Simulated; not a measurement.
A plane-wave DFT run (scalar-relativistic PAW potentials unless the input names others): input and command.

```yaml
crystal:
  lattice:
    - [1.6122787349, 0.9308495616, 5.1362773809]
    - [-1.6122787349, 0.9308495616, 5.1362773809]
    - [0.0, -1.8616991232, 5.1362773809]
  atoms:
    - { symbol: Co, position: [0.9992148907, 0.9992148907, 0.9992148907], spin: -2.25 }
    - { symbol: Co, position: [0.4992147886, 0.4992147886, 0.4992147886], spin: 2.25 }
    - { symbol: O, position: [0.3757849387, 0.3757849387, 0.3757849387], spin: -0.15 }
    - { symbol: O, position: [0.8757847319, 0.8757847319, 0.8757847319], spin: 0.15 }
basis:
  ecutwfc: 420
kpoints:
  mp_grid: { grid: [12, 12, 12] }
hamiltonian:
  xc: pbe
scf:
  occupations: { method: fermi_dirac, width: 1.0 }
  max_iter: 75
output:
  forces: true
  eigenvalues: true
  stress: true
magnetization:
  spin_polarized: true
```

```bash
dft run input.yaml --threads 2 --pin off --max-ram 7168MiB --backend cpu --events-out ev --progress --plain --runs-dir out
```

Abridged log:
```
Basis set: ecut = 420 eV, 911 PW (Γ), FFT grids on a1−a3, a2−a3, a3, exchange–correlation on 48×48×80 points (8 copies of the dense FFT grid, shifted against one another)
Bands: 40, of which v1, the nominal top of the filled ones, is band 23 counted from 1 (22 counted from 0)
Symmetry: 6 space group operations
k-points: 189 of 1728 (time reversal used)
SCF iter   1: F=—  HF=-11389.869644 eV  |F-HF|=—  |Δ(HF+E_count)|=         —  Δρ=1.80e-1 (↑1.80e-1 ↓1.80e-1) dr2=1.45e1  dr2_m=9.61e0  M=0.000 μB ∫|m|=1.266 μB  β_m=0.30  ethr=3.10e-3  ⟨swp⟩=6.4  Hψ=60407  notcnv=0
Mixer restart at iter 1: flushing history
spin=Collinear: Kerker preconditioning applied to the charge; magnetization (m = ρ↑ − ρ↓) channel mixes plain (no charge-response kernel on spin).
SCF iter   2: F=—  HF=-11389.665233 eV  |F-HF|=—  |Δ(HF+E_count)|=   2.04e-1  Δρ=1.22e-1 (↑1.22e-1 ↓1.22e-1) dr2=2.66e0  dr2_m=5.73e0  M=0.000 μB ∫|m|=1.075 μB  β_m=0.53  ethr=3.10e-3  ⟨swp⟩=2.0  Hψ=33240  notcnv=0
SCF iter   3: F=—  HF=-11391.133435 eV  |F-HF|=—  |Δ(HF+E_count)|=    1.47e0  Δρ=5.21e-2 (↑5.21e-2 ↓5.21e-2) dr2=8.15e-1  dr2_m=9.54e-1  M= 0.000 μB ∫|m|=0.585 μB  β_m=0.61  ethr=3.10e-3  ⟨swp⟩=2.1  Hψ=21591  notcnv=0
SCF iter   4: F=—  HF=-11391.516659 eV  |F-HF|=—  |Δ(HF+E_count)|=   3.83e-1  Δρ=2.26e-2 (↑2.26e-2 ↓2.26e-2) dr2=4.28e-1  dr2_m=7.40e-2  M=0.000 μB ∫|m|=0.189 μB  β_m=0.75  ethr=1.77e-3  ⟨swp⟩=2.7  Hψ=26410  notcnv=0
SCF iter   5: F=—  HF=-11391.487830 eV  |F-HF|=—  |Δ(HF+E_count)|=   2.88e-2  Δρ=5.74e-3 (↑5.74e-3 ↓5.74e-3) dr2=3.70e-2  dr2_m=9.37e-4  M=0.000 μB ∫|m|=0.041 μB  β_m=0.88  ethr=9.31e-4  ⟨swp⟩=2.4  Hψ=22354  notcnv=0
SCF iter   6: F=—  HF=-11391.502097 eV  |F-HF|=—  |Δ(HF+E_count)|=   1.43e-2  Δρ=3.12e-3 (↑3.11e-3 ↓3.12e-3) dr2=9.12e-3  dr2_m=6.84e-4  M= 0.000 μB ∫|m|=0.027 μB  β_m=0.94  ethr=8.05e-5  ⟨swp⟩=2.7  Hψ=27240  notcnv=0
SCF iter   7: F=—  HF=-11391.504821 eV  |F-HF|=—  |Δ(HF+E_count)|=   2.72e-3  Δρ=9.75e-4 (↑9.75e-4 ↓9.27e-4) dr2=1.17e-3  dr2_m=2.14e-5  M= 0.000 μB ∫|m|=0.005 μB  β_m=0.96  ethr=1.98e-5  ⟨swp⟩=2.5  Hψ=19455  notcnv=0
SCF iter   8: F=—  HF=-11391.505006 eV  |F-HF|=—  |Δ(HF+E_count)|=   1.85e-4  Δρ=4.18e-4 (↑1.84e-4 ↓4.18e-4) dr2=7.65e-5  dr2_m=1.38e-5  M= 0.000 μB ∫|m|=0.003 μB  β_m=0.98  ethr=2.55e-6  ⟨swp⟩=2.1  Hψ=21094  notcnv=0
   ...
SCF iter  10: F=—  HF=-11391.505016 eV  |F-HF|=—  |Δ(HF+E_count)|=   1.11e-5  Δρ=6.68e-5 (↑6.57e-5 ↓6.68e-5) dr2=6.12e-6  dr2_m=6.50e-8  M= 0.000 μB ∫|m|=0.000 μB  β_m=0.99  ethr=1.66e-7  ⟨swp⟩=2.8  Hψ=24790  notcnv=0
SCF iter  11: F=—  HF=-11391.505017 eV  |F-HF|=—  |Δ(HF+E_count)|=   1.56e-6  Δρ=2.62e-5 (↑2.46e-5 ↓2.62e-5) dr2=1.07e-6  dr2_m=5.80e-10  M= 0.000 μB ∫|m|=0.000 μB  β_m=0.98  ethr=1.33e-8  ⟨swp⟩=2.0  Hψ=21343  notcnv=0
SCF iter  12: F=—  HF=-11391.505018 eV  |F-HF|=—  |Δ(HF+E_count)|=   5.19e-8  Δρ=1.24e-5 (↑1.22e-5 ↓1.24e-5) dr2=1.77e-7  dr2_m=4.37e-12  M= 0.000 μB ∫|m|=0.000 μB  β_m=0.92  ethr=2.32e-9  ⟨swp⟩=2.3  Hψ=21549  notcnv=0
SCF iter  13: F=—  HF=-11391.505018 eV  |F-HF|=—  |Δ(HF+E_count)|=   2.62e-8  Δρ=1.27e-5 (↑1.14e-5 ↓1.27e-5) dr2=2.27e-7  dr2_m=1.67e-10  M= 0.000 μB ∫|m|=0.000 μB  β_m=0.96  ethr=3.86e-10  ⟨swp⟩=2.0  Hψ=19055  notcnv=0
SCF iter  14: F=—  HF=-11391.505018 eV  |F-HF|=—  |Δ(HF+E_count)|=  5.91e-10  Δρ=3.73e-6 (↑3.09e-6 ↓3.73e-6) dr2=2.05e-8  dr2_m=6.08e-11  M= 0.000 μB ∫|m|=0.000 μB  β_m=0.87  ethr=3.86e-10  ⟨swp⟩=1.0  Hψ=15120  notcnv=0
SCF iter  15: F=—  HF=-11391.505018 eV  |F-HF|=—  |Δ(HF+E_count)|=   1.77e-9  Δρ=3.11e-6 (↑3.11e-6 ↓2.31e-6) dr2=1.04e-8  dr2_m=7.18e-11  M= 0.000 μB ∫|m|=0.000 μB  β_m=0.93  ethr=4.47e-11  ⟨swp⟩=2.2  Hψ=19897  notcnv=0
SCF iter  16: F=—  HF=-11391.505018 eV  |F-HF|=—  |Δ(HF+E_count)|=   1.16e-9  Δρ=1.09e-6 (↑1.09e-6 ↓7.38e-7) dr2=1.06e-9  dr2_m=1.62e-11  M= 0.000 μB ∫|m|=0.000 μB  β_m=0.85  ethr=2.25e-11  ⟨swp⟩=1.0  Hψ=15120  notcnv=0
SCF iter  17: F=-11391.505018 eV  HF=-11391.505018 eV  |F-HF|=1.69e-10  |Δ(HF+E_count)|=  9.82e-11  Δρ=3.62e-7 (↑3.62e-7 ↓2.96e-7) dr2=1.79e-10  dr2_m=5.41e-13  M= 0.000 μB ∫|m|=0.000 μB  ethr=2.31e-12  ⟨swp⟩=1.0  Hψ=38618  notcnv=0
SCF 1 converged in 17 iterations: F = -11391.505018 eV  dr2 = 1.79e-10
WARN: the starting moments were not kept: the SCF closed with an absolute magnetisation of 2.3e-6 μB, where they sum to 4.8 μB in size (4 sites). That is at most 0.1 of that sum. Measured as dr2_m measures the in/out step, that magnetisation stands 6.5e-12 eV from none, at or under the dr2_threshold of 1.0e-7 eV: it is no larger than a step whose dr2_m would equal this threshold. The system may hold no moment; this SCF shows only that its start led to no more than that. To try another start: raise the starting moments (crystal.atoms[].spin, magnetization.per_species, magnetization.initial_magn ...
SCF converged after 17 iterations
Magnetization:  0.0000 μB (23.0000 up, 23.0000 down)
Absolute magnetization: 0.0000 μB (∫|ρ↑−ρ↓|, with the PAW one-centre terms)
Spin contamination: 0.0000 ħ² per cell (⟨S²⟩ above its minimum at these occupations)
Per-site moments (μB) at R_I (Å): [(1.03454228e-6, 0.78453977), (-1.05301021e-6, 0.78453780), (2.78828934e-8, 0.78453780), (-3.31646851e-8, 0.78453977)]
Free energy (F): -11391.505018 eV
Harris-Foulkes:  -11391.505018 eV  (|F-HF|=1.69e-10)
Internal energy: -11380.069749 eV  (E = F + TS)
E sigma→0 (E₀):  -11385.787384 eV
Entropy (-TS):   -11.435268 eV (-2858.817 meV/atom)
Fermi energy:    11.173947 eV
--- Forces (eV/Å), atoms counted from 1 ---
  atom   1  Co     0.00000000     0.00000000     0.38502157
  atom   2  Co     0.00000000     0.00000000     0.38506683
  atom   3  O      0.00000000     0.00000000    -0.38507744
  atom   4  O      0.00000000     0.00000000    -0.38501545
--- Stress (GPa, compression-positive) ---
        1.972374       0.000000       0.000000
        0.000000       1.972374       0.000000
        0.000000       0.000000       8.356246
  P = ⅓ Tr σ = 4.1003 GPa (41.003 kbar)
```

Q: Find the fault.

A: The fault is a smearing of electronvolts (scf.occupations: {"method": "gaussian", "width": 0.01} → {"method": "fermi_dirac", "width": 1.0}, the first being the value of the sound run). Setting it back cures it. The run converged all the same, with an energy at zero smearing 185 meV/atom below the reference's, pressure 4.10 GPa, largest force 0.385 eV/Å, no gap on the mesh, so convergence alone doesn't show that an input is right. A reference run on usual settings, whose relaxation ended at this geometry, converged, and the end of its own relaxation has pressure -2.55 GPa, largest force 0.000 eV/Å, gap on the mesh 0.06 eV (its cell was held, or driven to that pressure on purpose).

The run took 2.1 min on 2 threads of AMD EPYC 7R43 64-Core Processor (Zen 3) (shared host), peak memory 0.99 GiB.